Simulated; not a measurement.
YZn: a run of the program with trial settings.

```yaml
crystal:
  lattice:
    - [0.0, 2.962987, 2.962987]
    - [2.962987, 0.0, 2.962987]
    - [2.962987, 2.962987, 0.0]
  atoms:
    - { symbol: "Y", position: [0.0, 0.0, 0.0] }
    - { symbol: Zn, position: [0.5, 0.5, 0.5] }
basis:
  ecutwfc: 420
kpoints:
  mp_grid: { grid: [8, 4, 8] }
hamiltonian:
  xc: pbe
scf:
  occupations: { method: gaussian, width: 0.1 }
output:
  forces: true
  stress: true
  eigenvalues: true
magnetization:
  spin_polarized: true
  initial_magnetization: 4.0
```

Command:

```bash
dft run input.yaml --threads 1 --pin off --max-ram 1331MiB --backend cpu --events-out ev --progress --plain --runs-dir out
```

Output, shortened (HF is the Harris–Foulkes energy, dr2 the density residual in eV):

```text
Warning: crystal.symmetry: narrowed to the stabiliser of the k-point mesh — unitary ops 48 → 8; excluded 40 operations that carry a point of the 8×4×8 mesh (shift [0, 0, 0]) off the mesh (the run samples exactly the mesh kpoints.mp_grid names, as under crystal.symmetry.detect: false, and its converged state has the mesh's symmetry, not the crystal's …
Warning: where an SCF of this run starts from atoms to list the orders of its open shells, Y (site 0, from 0) starts with 1.00 μB on its 4d shell, in the place of the 2.00 μB that the deck gives it: its open shells can hold no more by Hund's first rule. To start from spheres of the given moment, type scf.initial_density.shell_occupations: []
Pseudopotential: Y, paw, valence charge 11, recommended cutoff 420 eV (normal)
Pseudopotential: Zn, paw, valence charge 12, recommended cutoff 420 eV (normal)
Crystal: 2 atoms, lattice volume = 52.026 Å³
Basis set: ecut = 420 eV, 965 PW (Γ), exchange–correlation on 60×60×60 points (8 copies of the dense FFT grid, shifted against one another)
Bands: 18, of which v1, the nominal top of the filled ones, is band 12 counted from 1 (11 counted from 0)
Symmetry: 8 space group operations
k-points: 55 of 256
Initial density: superposition of atomic densities
Starting moments: Σ|m| = 4 μB on 2 of 2 sites
SCF iter   1: HF=-7162.820752 eV  Δρ=1.36e-1 (↑1.36e-1 ↓9.76e-2) dr2=1.02e0  dr2_m=6.48e0  M=4.000 μB ∫|m|=4.000 μB
spin=Collinear: Kerker preconditioning applied to the charge; magnetization (m = ρ↑ − ρ↓) channel mixes plain (no charge-response kernel on spin).
SCF iter   2: HF=-7167.399145 eV  Δρ=9.63e-2 (↑9.63e-2 ↓8.68e-2) dr2=1.67e-1  dr2_m=3.98e0  M=0.944 μB ∫|m|=0.944 μB
SCF iter   3: HF=-7167.608703 eV  Δρ=6.91e-2 (↑6.91e-2 ↓6.19e-2) dr2=1.16e-1  dr2_m=2.03e0  M=0.815 μB ∫|m|=0.815 μB
SCF iter   4: HF=-7167.870548 eV  Δρ=4.90e-3 (↑4.90e-3 ↓4.17e-3) dr2=1.67e-2  dr2_m=5.95e-3  M=0.258 μB ∫|m|=0.260 μB
   ...
SCF iter  11: HF=-7167.889827 eV  Δρ=1.31e-6 (↑1.25e-6 ↓1.31e-6) dr2=1.01e-9  dr2_m=4.59e-10  M=-0.000 μB ∫|m|=0.000 μB
SCF iter  12: HF=-7167.889827 eV  Δρ=4.52e-7 (↑4.01e-7 ↓4.52e-7) dr2=9.12e-11  dr2_m=7.05e-11  M=-0.000 μB ∫|m|=0.000 μB
SCF iter  13: F=-7167.889827 eV  HF=-7167.889827 eV  Δρ=8.32e-8 (↑8.01e-8 ↓8.32e-8) dr2=1.75e-12  dr2_m=2.32e-12  M=-0.000 μB ∫|m|=0.000 μB
SCF 1 converged in 13 iterations: F = -7167.889827 eV  dr2 = 1.75e-12
WARN: the starting moments were not kept: the SCF closed with an absolute magnetisation of 7.3e-6 μB, where they sum to 4 μB in size (2 sites). That is at most 0.1 of that sum. Measured as dr2_m measures the in/out step, that magnetisation stands 3.0e-12 eV from none, at or under the dr2_threshold of 1.0e-7 eV: it is no larger than a step whose dr2_m would equal this threshold. The system may hold no moment …
SCF converged after 13 iterations
Magnetization: -0.0000 μB (11.5000 up, 11.5000 down)
Absolute magnetization: 0.0000 μB (∫|ρ↑−ρ↓|, with the PAW one-centre terms)
Per-site moments (μB) at R_I (Å): [(-2.1598e-6, 1.2222321375), (-7.7023e-7, 1.2222321375)]
Free energy (F): -7167.889827 eV
E sigma→0 (E₀):  -7167.884754 eV
Entropy (-TS):   -0.010146 eV (-5.073 meV/atom)
Fermi energy:    8.610488 eV
--- Forces (eV/Å), atoms counted from 1 ---
  atom   1  Y     -0.00000000     0.00000000    -0.00000000
  atom   2  Zn     0.00000000     0.00000000     0.00000000
--- Stress (GPa, compression-positive) ---
        0.035230       0.000000       0.325019
        0.000000      -0.418272       0.000000
        0.325019       0.000000       0.035230
  P = ⅓ Tr σ = -0.1159 GPa (-1.159 kbar)
```

Settings here are deliberately varied, not converged. The starting moments weren't kept.

Of two timed runs behind this (PBE single point; inputs of 2 atoms), the shorter took 3 s of wall time and the longer 15 s, on one thread (processor not recorded). The program was a development build.
